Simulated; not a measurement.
# NiTe: energy over volume and cell shape, part 2 of 3

A grid of calculations on NiTe (P6_3/mmc, No. 194; 4 atoms in the cell), to see where the energy is lowest and how it rises around there.

DFT PBE, scalar-relativistic, plane waves, PAW. The steps go on from the part before.

## Step 4: The zero of the map

Input file input.yaml:

```yaml
crystal:
  lattice:
    - [4.0294640757, 0.0, 0.0]
    - [-2.0147320378, 3.4896182532, 0.0]
    - [0.0, 0.0, 5.2907931417]
  atoms:
    - { symbol: Ni, position: [0.0, 0.0, 0.0] }
    - { symbol: Ni, position: [0.0, 0.0, 0.5] }
    - { symbol: Te, position: [0.3333333333, 0.6666666667, 0.25] }
    - { symbol: Te, position: [0.6666666667, 0.3333333333, 0.75] }
basis:
  ecutwfc: 520.0
kpoints:
  mp_grid: { grid: [12, 12, 8] }
hamiltonian:
  xc: pbe
scf:
  occupations: { method: gaussian, width: 0.15 }
output:
  forces: true
  stress: true
  eigenvalues: true
  write_density: true
  write_potential: true
  elf: true
  volumetric_format: npy
```

Started as:

```sh
$ dft run input.yaml --threads 4 --pin off --max-ram 8192MiB --backend cpu --events-out ev --progress --plain --runs-dir out
```

Log:

```text
Warning: RAYON_NUM_THREADS=4 ignored (pool sized by the plan → 4); use --threads N
[... 9 set-up lines as earlier in the session ...]
Crystal: 4 atoms, lattice volume = 74.395 Å³
Basis set: ecut = 520 eV, 1993 PW (Γ), exchange–correlation on 60×60×80 points (8 copies of the dense FFT grid, shifted against one another)
Bands: 41, of which v1, the nominal top of the filled ones, is band 34 counted from 1 (33 counted from 0)
[... 2 set-up lines as earlier in the session ...]
k-points: 95 of 1152
[... 8 set-up lines as earlier in the session ...]
SCF iter   1: F=—  HF=-25640.077971 eV  |F-HF|=—  |Δ(HF+E_count)|=         —  Δρ=1.66e-3  dr2=1.34e-3  ethr=1.77e-3  ⟨swp⟩=6.7  Hψ=15465  notcnv=0
preconditioner: auto → LDOS  [metal: Δε(μ)=0.002 eV  Ē_g=7.902 eV  σ=0.150 eV  W_gap=0.01  n_scr=22 (ndim 8)  ℏωp=24.4 eV  f_vac=0.015  D(μ)=2.74/eV (n_scr^D=22)  β→1.0]
SCF iter   2: F=—  HF=-25640.077333 eV  |F-HF|=—  |Δ(HF+E_count)|=   6.38e-4  Δρ=2.46e-3  dr2=3.30e-3  ethr=1.98e-6  ⟨swp⟩=2.9  Hψ=8963  notcnv=0
SCF iter   3: F=—  HF=-25640.076934 eV  |F-HF|=—  |Δ(HF+E_count)|=   3.99e-4  Δρ=8.27e-4  dr2=2.53e-4  ethr=1.98e-6  ⟨swp⟩=2.0  Hψ=6781  notcnv=0
SCF iter   4: F=—  HF=-25640.076891 eV  |F-HF|=—  |Δ(HF+E_count)|=   4.31e-5  Δρ=2.00e-4  dr2=1.42e-5  ethr=3.72e-7  ⟨swp⟩=2.1  Hψ=6773  notcnv=0
SCF iter   5: F=—  HF=-25640.076927 eV  |F-HF|=—  |Δ(HF+E_count)|=   3.66e-5  Δρ=2.63e-5  dr2=4.59e-7  ethr=2.09e-8  ⟨swp⟩=2.0  Hψ=6950  notcnv=0
SCF iter   6: F=—  HF=-25640.076927 eV  |F-HF|=—  |Δ(HF+E_count)|=   3.89e-9  Δρ=3.22e-5  dr2=5.54e-7  ethr=1.47e-10  ⟨swp⟩=13.0  Hψ=31400  notcnv=0
SCF iter   7: F=-25640.076927 eV  HF=-25640.076927 eV  |F-HF|=6.56e-8  |Δ(HF+E_count)|=   5.29e-8  Δρ=1.17e-5  dr2=7.15e-8  ethr=1.47e-10  ⟨swp⟩=7.4  Hψ=27378  notcnv=0
SCF 1 converged in 7 iterations: F = -25640.076927 eV  dr2 = 7.15e-8
SCF converged after 7 iterations
Free energy (F): -25640.076927 eV
Harris-Foulkes:  -25640.076927 eV  (|F-HF|=6.56e-8)
Internal energy: -25640.045977 eV  (E = F + TS)
E sigma→0 (E₀):  -25640.061452 eV
Entropy (-TS):   -0.030950 eV (-7.737 meV/atom)
Fermi energy:    14.513481 eV
--- Per-component energies (eV) ---
  E_band       = -1062.469098
  E_kinetic    = 932.085763
  E_local      = -10425.665617  (includes V_loc(G=0)·N_el)
  E_nonlocal   = 666.517845
  E_hartree    = 5014.839127
  E_xc         = -418.087830
  E_vxc        = -427.044636  (∫ρ·V_xc dr)
  E_paw        = -12599.207137  (= ΣΔE_a)
  E_vpaw       = -1838.071936  (= ΣTr[D̂ρ^β])
  E_aug_tail   = 0.000424  (compensation charges beyond the density's cutoff)
  E_ewald      = -8810.528552
  E_smearing   = -0.030950  (= −TS)
  E_closure    = -0.000000  (closes the sum)
  Σ components = -25640.076927   (vs F -25640.076927, Δ=0.00e0)
--- Forces (eV/Å), atoms counted from 1 ---
  atom   1  Ni    -0.00000000     0.00000000    -0.00000000
  atom   2  Ni     0.00000000     0.00000000     0.00000000
  atom   3  Te     0.00000000    -0.00000000     0.00000000
  atom   4  Te    -0.00000000     0.00000000     0.00000000
  max |Σ_I F_I| component: 2.31e-18 eV/Å
--- Stress (GPa, compression-positive) ---
        0.039958       0.000000       0.000000
        0.000000       0.039958       0.000000
        0.000000       0.000000       0.016287
  P = ⅓ Tr σ = 0.0321 GPa (0.321 kbar)
--- Band table (eV; the first three rows and the last of 95) ---
  k-point 0: bands = ["-88.5427", "-88.5378", "-48.9910", "-48.9910", "-48.9855", "-48.9855", "-48.9440", "-48.8836", "-23.1121", "-23.1121", "-23.1066", "-23.1031", "-23.0934", "-23.0934", "-23.0930", "-23.0930", "-23.0928", "-23.0928", "0.3849", "3.5606", "7.7853", "10.2428", "10.2428", "11.6413", "12.1898", "12.1898", "12.5628", "12.5628", "13.3345", "13.3345", "13.4266", "13.4266", "14.3794", "15.7608", "15.7608", "15.8219", "16.5727", "17.7710", "19.6641", "19.6641", "21.7628"]
  k-point 1: bands = ["-88.5426", "-88.5380", "-48.9908", "-48.9908", "-48.9857", "-48.9857", "-48.9417", "-48.8859", "-23.1116", "-23.1116", "-23.1064", "-23.1033", "-23.0959", "-23.0959", "-23.0927", "-23.0927", "-23.0911", "-23.0911", "0.4587", "3.3134", "8.1319", "10.2958", "10.2958", "11.6895", "12.2212", "12.2212", "12.3399", "12.3399", "13.1319", "13.1319", "13.8259", "13.8259", "14.2359", "15.3319", "15.7378", "15.7378", "16.7620", "18.0567", "19.5621", "19.5621", "21.2992"]
  k-point 2: bands = ["-88.5420", "-88.5385", "-48.9902", "-48.9902", "-48.9863", "-48.9863", "-48.9352", "-48.8925", "-23.1104", "-23.1104", "-23.1060", "-23.1036", "-23.0991", "-23.0991", "-23.0919", "-23.0919", "-23.0899", "-23.0899", "0.6783", "2.7499", "8.9840", "10.4523", "10.4523", "11.8006", "11.9031", "11.9031", "12.3122", "12.3122", "12.9772", "12.9772", "13.8976", "14.3387", "14.3387", "14.3635", "15.6592", "15.6592", "17.2466", "18.4742", "19.3809", "19.3809", "20.5335"]
  k-point 94: bands = ["-88.5403", "-88.5403", "-48.9885", "-48.9885", "-48.9884", "-48.9884", "-48.9138", "-48.9138", "-23.1098", "-23.1098", "-23.1037", "-23.1037", "-23.0959", "-23.0959", "-23.0908", "-23.0908", "-23.0907", "-23.0907", "2.7829", "2.7829", "8.4571", "8.4571", "8.8348", "8.8348", "11.5757", "11.5757", "12.6663", "12.6663", "12.7362", "12.7362", "13.1288", "13.1288", "13.2486", "13.2486", "16.6218", "16.6218", "20.1253", "20.1253", "20.3312", "20.3312", "22.1068"]
```

It took 9.7 s on 4 threads of Arm Neoverse V1, shared host; peak memory 0.59 GiB.

Density in a lattice plane of the grid's cell (edges 4.03 and 5.29 Å, at 0.000 of the third edge), which holds Ni.

Values in e/Å³, 12 rows by 10 columns:
```
13.15  4.41  0.57  0.23  0.19  0.19  0.19  0.23  0.57  4.41
 0.77  0.48  0.27  0.23  0.26  0.28  0.26  0.23  0.27  0.48
 0.27  0.23  0.21  0.24  0.29  0.33  0.29  0.24  0.21  0.23
 0.65  0.43  0.26  0.23  0.26  0.28  0.26  0.23  0.26  0.43
13.40  4.43  0.57  0.23  0.19  0.19  0.19  0.23  0.57  4.43
55.69 14.52  1.04  0.24  0.16  0.15  0.16  0.24  1.04 14.52
13.40  4.43  0.57  0.23  0.19  0.19  0.19  0.23  0.57  4.43
 0.65  0.43  0.26  0.23  0.26  0.28  0.26  0.23  0.26  0.43
 0.27  0.23  0.21  0.24  0.29  0.33  0.29  0.24  0.21  0.23
 0.77  0.48  0.27  0.23  0.26  0.28  0.26  0.23  0.27  0.48
13.15  4.41  0.57  0.23  0.19  0.19  0.19  0.23  0.57  4.41
60.88 15.64  1.08  0.24  0.16  0.15  0.16  0.24  1.08 15.64
```
Columns run along the first of these edges and rows up along the second, over one cell in 10 and 12 even steps from the bottom left corner. Atoms in the plane (fractional): Ni at (0.00, 0.00), Ni at (0.00, 0.50).

ELF in the same plane.

Ten even steps from ' ' (0.16) to '@' (0.73):
```
##++--..    ..............    ..--++
--::..    ..::--======--::..    ..::
          ::==++++++++++==::        
      ..::==++**++++++**++==::..    
......::--==****++++++****==--::....
      ..::==++**++++++**++==::..    
        ..::==++++++++++==::..      
--::..    ..::--======--::..    ..::
##++--..    ..............    ..--++
@@##==..    ......  ......    ..==##
##++--..    ..............    ..--++
--::..    ..::--======--::..    ..::
        ..::==++++++++++==::..      
      ..::==++**++++++**++==::..    
......::--==****++++++****==--::....
      ..::==++**++++++**++==::..    
          ::==++++++++++==::        
--::..    ..::--======--::..    ..::
##++--..    ..............    ..--++
@@##==..    ....      ....    ..==##
```
Columns run along the first of these edges and rows up along the second, over one cell in 18 and 20 even steps from the bottom left corner. Atoms in the plane (fractional): Ni at (0.00, 0.00), Ni at (0.00, 0.50).

Both are smooth fields of the valence electrons: close to the nuclei they are not physical.

Outside the cores ELF peaks at 0.58 on the Te–Ni line, 1.2 Å from Te; 0.53 beside Te, off the lines to its neighbours, 1.2 Å from Te.

## Step 5: Plan of the scan

The energy is mapped over volume and the cell's shape.

First coordinate, volume per atom: 9 values from 17.111 to 20.087 Å³. Second coordinate, c/a of the conventional cell: 9 values from 1.164 to 1.481.

Nothing else is relaxed (symmetry fixes all fractional coordinates). Energies count from the relaxed crystal. Points are written as (first, second).

Below, 8 of the grid's runs; all are launched alike.

## Step 6: Point (17.111 Å³, 1.395)

Edit input.yaml of step 4 so:

```diff
@@ -2,5 +2,5 @@
   lattice:
-    - [4.0294640757, 0.0, 0.0]
-    - [-2.0147320378, 3.4896182532, 0.0]
-    - [0.0, 0.0, 5.2907931417]
+    - [3.8410653552, 0.0, 0.0]
+    - [-1.9205326776, 3.3264601752, 0.0]
+    - [0.0, 0.0, 5.3567497443]
   atoms:
@@ -22,5 +22 @@
   eigenvalues: true
-  write_density: true
-  write_potential: true
-  elf: true
-  volumetric_format: npy
```

Started as:

```sh
$ dft run input.yaml --threads 4 --pin off --max-ram 8192MiB --backend cpu --events-out ev --progress --plain --runs-dir out
```

Log (excerpt; [...] marks lines left out):

```text
Warning: RAYON_NUM_THREADS=4 ignored (pool sized by the plan → 4); use --threads N
[...]
[... 4 set-up lines as earlier in the session ...]
[...]
Crystal: 4 atoms, lattice volume = 68.444 Å³
[...]
--- Forces (eV/Å), atoms counted from 1 ---
  atom   1  Ni    -0.00000000    -0.00000000    -0.00000000
  atom   2  Ni    -0.00000000    -0.00000000     0.00000000
  atom   3  Te    -0.00000000     0.00000000     0.00000000
  atom   4  Te     0.00000000    -0.00000000     0.00000000
[...]
--- Stress (GPa, compression-positive) ---
       13.162278      -0.000000       0.000000
        0.000000      13.162278       0.000000
        0.000000       0.000000       6.460830
  P = ⅓ Tr σ = 10.9285 GPa (109.285 kbar)
--- Band table (eV; the first three rows and the last of 95) ---
[...]
```

Run time: 5.1 s. Hardware: 4 threads of Arm Neoverse V1, shared host; peak memory 0.58 GiB.

Energy on the map's scale: 61 meV/atom.

## Step 7: The run at (20.087 Å³, 1.395)

Edit input.yaml of step 6 so:

```diff
@@ -2,5 +2,5 @@
   lattice:
-    - [3.8410653552, 0.0, 0.0]
-    - [-1.9205326776, 3.3264601752, 0.0]
-    - [0.0, 0.0, 5.3567497443]
+    - [4.0519579162, 0.0, 0.0]
+    - [-2.0259789581, 3.5090984905, 0.0]
+    - [0.0, 0.0, 5.6508605099]
   atoms:
```

Started as:

```sh
$ dft run input.yaml --threads 4 --pin off --max-ram 8192MiB --backend cpu --events-out ev --progress --plain --runs-dir out
```

Log (excerpt; [...] marks lines left out):

```text
[...]
SCF converged after 7 iterations
Free energy (F): -25639.918086 eV
[...]
E sigma→0 (E₀):  -25639.901767 eV
Entropy (-TS):   -0.032637 eV (-8.159 meV/atom)
Fermi energy:    13.016459 eV
[...]
--- Forces (eV/Å), atoms counted from 1 ---
  atom   1  Ni     0.00000000    -0.00000000     0.00000000
  atom   2  Ni     0.00000000    -0.00000000     0.00000000
  atom   3  Te     0.00000000     0.00000000    -0.00000000
  atom   4  Te    -0.00000000    -0.00000000     0.00000000
[...]
--- Stress (GPa, compression-positive) ---
       -4.845978       0.000000       0.000000
        0.000000      -4.845978      -0.000000
        0.000000      -0.000000      -8.339041
  P = ⅓ Tr σ = -6.0103 GPa (-60.103 kbar)
--- Band table (eV; the first three rows and the last of 95) ---
[...]
```

Run time: 7.2 s. Hardware: 4 threads of Arm Neoverse V1, shared host; peak memory 0.62 GiB.

On the map this point reads 40 meV/atom.

## Step 8: Point (17.111 Å³, 1.164)

Edit input.yaml of step 7 so:

```diff
@@ -2,5 +2,5 @@
   lattice:
-    - [4.0519579162, 0.0, 0.0]
-    - [-2.0259789581, 3.5090984905, 0.0]
-    - [0.0, 0.0, 5.6508605099]
+    - [4.079713769, 0.0, 0.0]
+    - [-2.0398568845, 3.5331357642, 0.0]
+    - [0.0, 0.0, 4.7483788558]
   atoms:
```

Started as:

```sh
$ dft run input.yaml --threads 4 --pin off --max-ram 8192MiB --backend cpu --events-out ev --progress --plain --runs-dir out
```

Log (excerpt; [...] marks lines left out):

```text
Warning: RAYON_NUM_THREADS=4 ignored (pool sized by the plan → 4); use --threads N
[...]
[... 4 set-up lines as earlier in the session ...]
[...]
Crystal: 4 atoms, lattice volume = 68.444 Å³
[...]
--- Forces (eV/Å), atoms counted from 1 ---
  atom   1  Ni     0.00000000    -0.00000000    -0.00000000
  atom   2  Ni     0.00000000     0.00000000     0.00000000
  atom   3  Te     0.00000000     0.00000000     0.00000000
  atom   4  Te     0.00000000    -0.00000000     0.00000000
[...]
--- Stress (GPa, compression-positive) ---
        5.801663      -0.000000      -0.000000
       -0.000000       5.801663      -0.000000
       -0.000000      -0.000000      20.292678
  P = ⅓ Tr σ = 10.6320 GPa (106.320 kbar)
--- Band table (eV; the first three rows and the last of 95) ---
[...]
```

Run time: 5 s. Hardware: 4 threads of Arm Neoverse V1, shared host; peak memory 0.58 GiB.

Energy on the map's scale: 100 meV/atom.

## Step 9: The run at (20.087 Å³, 1.200)

Edit input.yaml of step 8 so:

```diff
@@ -2,5 +2,5 @@
   lattice:
-    - [4.079713769, 0.0, 0.0]
-    - [-2.0398568845, 3.5331357642, 0.0]
-    - [0.0, 0.0, 4.7483788558]
+    - [4.2607043113, 0.0, 0.0]
+    - [-2.1303521556, 3.6898781716, 0.0]
+    - [0.0, 0.0, 5.1107148214]
   atoms:
```

Started as:

```sh
$ dft run input.yaml --threads 4 --pin off --max-ram 8192MiB --backend cpu --events-out ev --progress --plain --runs-dir out
```

Log (excerpt; [...] marks lines left out):

```text
[...]
SCF converged after 7 iterations
Free energy (F): -25639.832685 eV
[...]
E sigma→0 (E₀):  -25639.812499 eV
Entropy (-TS):   -0.040371 eV (-10.093 meV/atom)
Fermi energy:    12.979097 eV
[...]
--- Forces (eV/Å), atoms counted from 1 ---
  atom   1  Ni     0.00000000    -0.00000000    -0.00000000
  atom   2  Ni     0.00000000     0.00000000     0.00000000
  atom   3  Te    -0.00000000     0.00000000     0.00000000
  atom   4  Te     0.00000000    -0.00000000     0.00000000
[...]
--- Stress (GPa, compression-positive) ---
       -8.843284      -0.000000       0.000000
       -0.000000      -8.843284       0.000000
        0.000000       0.000000      -1.422683
  P = ⅓ Tr σ = -6.3698 GPa (-63.698 kbar)
--- Band table (eV; the first three rows and the last of 95) ---
[...]
```

Run time: 5.7 s. Hardware: 4 threads of Arm Neoverse V1, shared host; peak memory 0.62 GiB.

On the map this point reads 61 meV/atom.

## Step 10: Grid point (18.227 Å³, 1.313)

Edit input.yaml of step 9 so:

```diff
@@ -2,5 +2,5 @@
   lattice:
-    - [4.2607043113, 0.0, 0.0]
-    - [-2.1303521556, 3.6898781716, 0.0]
-    - [0.0, 0.0, 5.1107148214]
+    - [4.0024294598, 0.0, 0.0]
+    - [-2.0012147299, 3.4662055891, 0.0]
+    - [0.0, 0.0, 5.2552959744]
   atoms:
```

Started as:

```sh
$ dft run input.yaml --threads 4 --pin off --max-ram 8192MiB --backend cpu --events-out ev --progress --plain --runs-dir out
```

Log (excerpt; [...] marks lines left out):

```text
[...]
SCF converged after 7 iterations
Free energy (F): -25640.066879 eV
[...]
E sigma→0 (E₀):  -25640.051799 eV
Entropy (-TS):   -0.030160 eV (-7.540 meV/atom)
Fermi energy:    14.928788 eV
[...]
--- Forces (eV/Å), atoms counted from 1 ---
  atom   1  Ni     0.00000000     0.00000000    -0.00000000
  atom   2  Ni     0.00000000     0.00000000     0.00000000
  atom   3  Te    -0.00000000     0.00000000    -0.00000000
  atom   4  Te    -0.00000000    -0.00000000     0.00000000
[...]
--- Stress (GPa, compression-positive) ---
        2.236195      -0.000000      -0.000000
       -0.000000       2.236195      -0.000000
       -0.000000      -0.000000       2.049136
  P = ⅓ Tr σ = 2.1738 GPa (21.738 kbar)
--- Band table (eV; the first three rows and the last of 95) ---
[...]
```

It took 5.5 s on 4 threads of Arm Neoverse V1, shared host; peak memory 0.6 GiB.

On the map this point reads 2.5 meV/atom.

## Step 11: Variant: preconditioner kerker_dos, mixing.algorithm msr1, mixing.beta 0.7, mixing.ndim 2

Edit input.yaml of step 10 so:

```diff
@@ -18,5 +18,6 @@
   occupations: { method: gaussian, width: 0.15 }
+  mixing: { preconditioner: kerker_dos, algorithm: msr1, beta: 0.7, ndim: 2 }
 output:
   forces: true
+  eigenvalues: true
   stress: true
-  eigenvalues: true
```

Started as:

```sh
$ dft run input.yaml --threads 4 --pin off --max-ram 8192MiB --backend cpu --events-out ev --progress --plain --runs-dir out
```

Log (excerpt; [...] marks lines left out):

```text
Warning: RAYON_NUM_THREADS=4 ignored (pool sized by the plan → 4); use --threads N
[...]
[... 4 set-up lines as earlier in the session ...]
[...]
Crystal: 4 atoms, lattice volume = 72.908 Å³
[...]
--- Forces (eV/Å), atoms counted from 1 ---
  atom   1  Ni     0.00000000     0.00000000     0.00000000
  atom   2  Ni     0.00000000    -0.00000000     0.00000000
  atom   3  Te    -0.00000000     0.00000000    -0.00000000
  atom   4  Te    -0.00000000    -0.00000000     0.00000000
[...]
--- Stress (GPa, compression-positive) ---
        2.236473       0.000000      -0.000000
       -0.000000       2.236473      -0.000000
       -0.000000      -0.000000       2.049246
  P = ⅓ Tr σ = 2.1741 GPa (21.741 kbar)
--- Band table (eV; the first three rows and the last of 95) ---
[...]
```

Wall time 6.9 s (4 threads of Arm Neoverse V1, shared host); peak memory 0.59 GiB.

```tsv
run	ending	energy change	pressure (GPa)	gap (eV)	force (eV/Å)	cycles	time
step 10	converged	0	2.2	0.00	0.00	7	5.5 s
variant	converged	0.0 meV/atom	2.2	0.00	0.00	10	6.9 s
```

Same state: the changed mixing leaves the energy within 0.5 meV/atom. Cost: 10 SCF cycles against 7.

## Step 12: The run at (18.227 Å³, 1.395)

Edit input.yaml of step 10 so:

```diff
@@ -2,5 +2,5 @@
   lattice:
-    - [4.0024294598, 0.0, 0.0]
-    - [-2.0012147299, 3.4662055891, 0.0]
-    - [0.0, 0.0, 5.2552959744]
+    - [3.9228192468, 0.0, 0.0]
+    - [-1.9614096234, 3.3972611222, 0.0]
+    - [0.0, 0.0, 5.4707637216]
   atoms:
```

Started as:

```sh
$ dft run input.yaml --threads 4 --pin off --max-ram 8192MiB --backend cpu --events-out ev --progress --plain --runs-dir out
```

Log (excerpt; [...] marks lines left out):

```text
[...]
SCF converged after 7 iterations
Free energy (F): -25640.015348 eV
[...]
E sigma→0 (E₀):  -25640.000283 eV
Entropy (-TS):   -0.030131 eV (-7.533 meV/atom)
Fermi energy:    14.939953 eV
[...]
--- Forces (eV/Å), atoms counted from 1 ---
  atom   1  Ni     0.00000000    -0.00000000     0.00000000
  atom   2  Ni     0.00000000    -0.00000000     0.00000000
  atom   3  Te     0.00000000    -0.00000000    -0.00000000
  atom   4  Te    -0.00000000     0.00000000     0.00000000
[...]
--- Stress (GPa, compression-positive) ---
        4.421591       0.000000      -0.000000
        0.000000       4.421591      -0.000000
       -0.000000      -0.000000      -0.839128
  P = ⅓ Tr σ = 2.6680 GPa (26.680 kbar)
--- Band table (eV; the first three rows and the last of 95) ---
[...]
```

Run time: 5.8 s. Hardware: 4 threads of Arm Neoverse V1, shared host; peak memory 0.6 GiB.

Energy on the map's scale: 15 meV/atom.

## Step 13: The run at (19.715 Å³, 1.274)

Edit input.yaml of step 12 so:

```diff
@@ -2,5 +2,5 @@
   lattice:
-    - [3.9228192468, 0.0, 0.0]
-    - [-1.9614096234, 3.3972611222, 0.0]
-    - [0.0, 0.0, 5.4707637216]
+    - [4.1500395702, 0.0, 0.0]
+    - [-2.0750197851, 3.5940396945, 0.0]
+    - [0.0, 0.0, 5.2871504124]
   atoms:
```

Started as:

```sh
$ dft run input.yaml --threads 4 --pin off --max-ram 8192MiB --backend cpu --events-out ev --progress --plain --runs-dir out
```

Log (excerpt; [...] marks lines left out):

```text
Warning: RAYON_NUM_THREADS=4 ignored (pool sized by the plan → 4); use --threads N
[...]
[... 4 set-up lines as earlier in the session ...]
[...]
Crystal: 4 atoms, lattice volume = 78.860 Å³
[...]
--- Forces (eV/Å), atoms counted from 1 ---
  atom   1  Ni     0.00000000     0.00000000     0.00000000
  atom   2  Ni     0.00000000    -0.00000000     0.00000000
  atom   3  Te    -0.00000000     0.00000000     0.00000000
  atom   4  Te     0.00000000    -0.00000000     0.00000000
[...]
--- Stress (GPa, compression-positive) ---
       -6.046280       0.000000      -0.000000
       -0.000000      -6.046280      -0.000000
       -0.000000      -0.000000      -3.353651
  P = ⅓ Tr σ = -5.1487 GPa (-51.487 kbar)
--- Band table (eV; the first three rows and the last of 95) ---
[...]
```

Wall time 5.8 s (4 threads of Arm Neoverse V1, shared host); peak memory 0.62 GiB.

On the map this point reads 22 meV/atom.

## Step 14: Grid point (17.483 Å³, 1.353)

Edit input.yaml of step 13 so:

```diff
@@ -2,5 +2,5 @@
   lattice:
-    - [4.1500395702, 0.0, 0.0]
-    - [-2.0750197851, 3.5940396945, 0.0]
-    - [0.0, 0.0, 5.2871504124]
+    - [3.9077590364, 0.0, 0.0]
+    - [-1.9538795182, 3.3842185974, 0.0]
+    - [0.0, 0.0, 5.287979528]
   atoms:
```

Started as:

```sh
$ dft run input.yaml --threads 4 --pin off --max-ram 8192MiB --backend cpu --events-out ev --progress --plain --runs-dir out
```

Log (excerpt; [...] marks lines left out):

```text
Warning: RAYON_NUM_THREADS=4 ignored (pool sized by the plan → 4); use --threads N
[...]
[... 4 set-up lines as earlier in the session ...]
[...]
Crystal: 4 atoms, lattice volume = 69.932 Å³
[...]
--- Forces (eV/Å), atoms counted from 1 ---
  atom   1  Ni     0.00000000     0.00000000     0.00000000
  atom   2  Ni     0.00000000    -0.00000000    -0.00000000
  atom   3  Te     0.00000000    -0.00000000     0.00000000
  atom   4  Te     0.00000000     0.00000000     0.00000000
[...]
--- Stress (GPa, compression-positive) ---
        8.713751       0.000000       0.000000
        0.000000       8.713751       0.000000
        0.000000       0.000000       5.172571
  P = ⅓ Tr σ = 7.5334 GPa (75.334 kbar)
--- Band table (eV; the first three rows and the last of 95) ---
[...]
```

Wall time 5.4 s (4 threads of Arm Neoverse V1, shared host); peak memory 0.59 GiB.

Energy on the map's scale: 29 meV/atom.

(Part 2 of 3 ends here.)
